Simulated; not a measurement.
Crystal: CrTe2.

```
CELL_PARAMETERS angstrom
3.86326 0.00000 0.00000
-1.93163 3.34568 0.00000
0.00000 0.00000 6.19955
ATOMIC_POSITIONS crystal
Te 0.66667 0.33333 0.74788
Te 0.33333 0.66667 0.25212
Cr 0.00000 0.00000 0.50000
```

The cell is a database's computed one.

```yaml
Program: an electronic-structure code
Task: relaxation of cell and atoms
Functional: PBE
Dispersion: D3(BJ)
Potentials_or_basis: built-in PAW
Cutoff: "420 eV (not typed: the program's choice for these potentials)"
k_mesh: 8 × 8 × 5
Occupations: fermi-dirac, width 0.05 eV
Spin: collinear spin, ferromagnetic start
Starting_moments: "[0.0, 0.0, 3.0] μB"
```

At the start: volume 26.71 Å³/atom.

Problem. Where does the relaxation end?

Solution. It ends after 7 steps and the volume is 24.10 Å³/atom (-9.8 %); space group P-3m1 (No. 164, to 0.05 Å); moment 2.42 μB per cell.

The path:
```tsv
step	energy change (eV)	largest force (eV/Å)	volume (Å³)
1	0.0000	0.0285	80.13
2	-0.0669	0.3349	69.65
3	-0.0667	0.4799	72.82
4	-0.0943	0.0059	72.68
5	-0.0949	0.0187	72.44
6	-0.0953	0.0005	72.29
7	-0.0938	0.0008	72.29
```

Final structure:
```yaml
crystal:
  lattice:
    - [3.75868, 0.00000, 0.00000]
    - [-1.87934, 3.25512, 0.00000]
    - [0.00000, 0.00000, 5.90865]
  atoms:
    - { symbol: Te, position: [0.66667, 0.33333, 0.76192] }
    - { symbol: Te, position: [0.33333, 0.66667, 0.23808] }
    - { symbol: Cr, position: [0.00000, 0.00000, 0.50000] }
```

Caveat: the plane-wave basis is chosen anew once the cell has moved, so the energies of steps on either side of that aren't comparable; a cell with one magnetic atom can't hold antiferromagnetic order, which such compounds often take.

The PBE+D3(BJ) cell relaxation behind this (3 atoms in its input) took 29 s of wall time on 2 threads of Intel Xeon Platinum 8488C (Sapphire Rapids), with a peak memory of 0.53 GiB. Launch command: `dft run input.yaml --threads 2 --pin off --max-ram 5632MiB --backend cpu --events-out ev --progress --plain --runs-dir out`. The host was shared with other jobs. The program was a development build.
